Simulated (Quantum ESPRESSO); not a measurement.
## GeSe: equation of state with PBE

The system is GeSe.

```xyz
8
Lattice="10.7900 0.0000 0.0000 0.0000 3.8200 0.0000 0.0000 0.0000 4.3800" Properties=species:S:1:pos:R:3 pbc="T T T"
Se    1.5969    0.9550    2.2031
Se    6.9919    0.9550    4.3669
Se    3.7981    2.8650    0.0131
Se    9.1931    2.8650    2.1769
Ge    9.4844    0.9550    0.4643
Ge    4.0894    0.9550    1.7257
Ge    6.7006    2.8650    2.6543
Ge    1.3056    2.8650    3.9157
```

| Property | Result |
| --- | --- |
| Program | Quantum ESPRESSO 7.5 |
| Task | equation of state |
| Functional | PBE |
| Potentials or basis | GBRV 1.5 PBE |
| Cutoff | 612 eV |
| Density cutoff | 4898 eV |
| k mesh | 3 × 6 × 5 |
| Occupations | fermi-dirac, width 0.05 eV |
| Spin | no spin polarisation |
| Mixing beta | 0.5 |
| Most SCF iterations | 120 |
| SCF threshold | 1.6e-09 Ry |

```yaml
Equilibrium_volume: 23.80 Å³/atom
Bulk_modulus_at_fixed_shape_and_positions: 54 GPa
Pressure_derivative_of_the_bulk_modulus: 4.2
```

Energy against volume, from the lowest point:
| volume (Å³/atom) | energy (meV/atom) |
| --- | --- |
| 21.213 | 57.55 |
| 21.664 | 37.81 |
| 22.115 | 22.68 |
| 22.567 | 11.72 |
| 23.018 | 4.51 |
| 23.469 | 0.72 |
| 23.921 | 0.00 |

All runs of the series together: 13 min on 2 threads of Intel(R) Xeon(R) Platinum 8259CL CPU @ 2.50GHz (Skylake/Cascade Lake) (shared host).

Caveat: the cell was scaled at fixed shape and fractional positions, which overstates the stiffness of a crystal with free parameters, most of all of layers and chains.
